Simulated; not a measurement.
KMnF3:

```xyz
5
Lattice="4.1869 0.0000 0.0000 0.0000 4.1869 0.0000 0.0000 0.0000 4.1869" Properties=species:S:1:pos:R:3 pbc="T T T"
K     2.0934    2.0934    2.0934
Mn    0.0000    0.0000    0.0000
F     2.0934    0.0000    0.0000
F     0.0000    2.0934    0.0000
F     0.0000    0.0000    2.0934
```

Program: an electronic-structure code. Alike in all runs: task single point; potentials or basis built-in PAW; cell as given; k mesh 5 × 5 × 5; cutoff (eV) 420; smearing gaussian 0.05 eV.

Problem. Order these runs on this cell by their band gap on the k mesh, lowest first.
A. level PBEsol+U; spin collinear, ferromagnetic start; U Mn d U = 3 eV; hubbard projectors ortho-atomic (the default); double counting fll (the default)
B. level PBE; spin collinear, ferromagnetic start
C. level PBE+U; spin collinear, program default start; U Mn d U = 2 eV; hubbard projectors ortho-atomic (the default); double counting fll (the default)

Solution. B (1.44 eV), C (2.22 eV), A (2.38 eV).

Caveats: odd divisions of the mesh miss points on the zone boundary, where band edges often lie, so the gap on the mesh can be too wide; a cell with one magnetic atom can't hold antiferromagnetic order, which such compounds often take; the magnetic or orbital state may not be the lowest (some runs).

A k mesh can miss the band edges.

Wall-clock times with 5 atoms in the input: PBE single point, 3.2 s; PBE+U single point, 5.2 s; PBEsol+U single point, 5.7 s. They ran on 2 threads of Arm Neoverse V1. Launch command: `dft run input.yaml --threads 2 --pin off --max-ram 5632MiB --backend cpu --events-out ev --progress --plain --runs-dir out`. Each time covers all that its run computed. The hosts were shared, and the program was a development build.
